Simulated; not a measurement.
Runs of the program on AlIr. Symmetry: Pm-3m, No. 221, cubic system. The conventional cell has a = 2.995 Å, b = 2.995 Å, c = 2.995 Å, α = 90.00°, β = 90.00°, γ = 90.00°. Around Ir (site symmetry m-3m) lie 8 Al at 2.59 Å. Al (site symmetry m-3m) is surrounded by 8 Ir at 2.59 Å. The cell comes from a database or a generator and needn't be the stable form of this composition.

```csv
task,level,cell,points for each segment of the path,mesh quality,gap on the mesh (eV),pressure (GPa),relaxed volume (Å³/atom)
single point,PBEsol0,as given,-,not flagged,2.18,(a),-
band structure,HSE06,as given,4,coarse,-,(b),-
single point,B3LYP,as given,-,not flagged,1.89,4.5,-
single point,PBE0,as given,-,not flagged,2.18,(d),-
relaxation of cell and atoms,B3LYP,relaxed,-,not flagged,1.84,0.0,13.67
relaxation of cell and atoms,PBEsol0,relaxed,-,not flagged,2.26,0.0,13.02
relaxation of cell and atoms,PBE0,relaxed,-,not flagged,2.22,0.0,(c)
```

Alike in all rows: potentials or basis built-in PAW; no spin polarisation; k mesh 5 × 5 × 5; cutoff (eV) 420; smearing fermi-dirac 0.05 eV.

Question: Fill in the values left out.

Answer: (a) -7.8; (b) -3.5; (c) 13.25; (d) -3.4.

Caveats: some runs use coarse meshes; spin-orbit coupling is left out, which moves the levels of the heavy elements; the PAW data sets come from PBE, with cores solved anew for the run's functional, which leaves a small shift of forces and pressure; odd divisions of the mesh miss points on the zone boundary, where band edges often lie, so the gap on the mesh can be too wide (some runs); the thresholds are loose for stress (some runs); the plane-wave basis is chosen anew once the cell has moved, so the energies of steps on either side of that aren't comparable (some runs).

A k mesh can miss the band edges, and the runs leave out spin-orbit coupling on Ir.

Run times: 7 timed runs behind this (inputs of 2 atoms) took 9.9 s to 2.2 min of wall time each (median 25 s), on 2 threads of various AMD EPYC and Intel Xeon processors, plus one NVIDIA H100 GPU for 5 of the runs. For example: PBE0 single point, 9.9 s on one NVIDIA H100 GPU, with 2 threads; PBEsol0 single point, 20 s on one NVIDIA H100 GPU, with 2 threads; PBEsol0 cell relaxation, 29 s on one NVIDIA H100 GPU, with 2 threads; B3LYP cell relaxation, 2.2 min on 2 threads. This isn't a like-for-like benchmark. The hosts were shared with other jobs. The program was a development build.
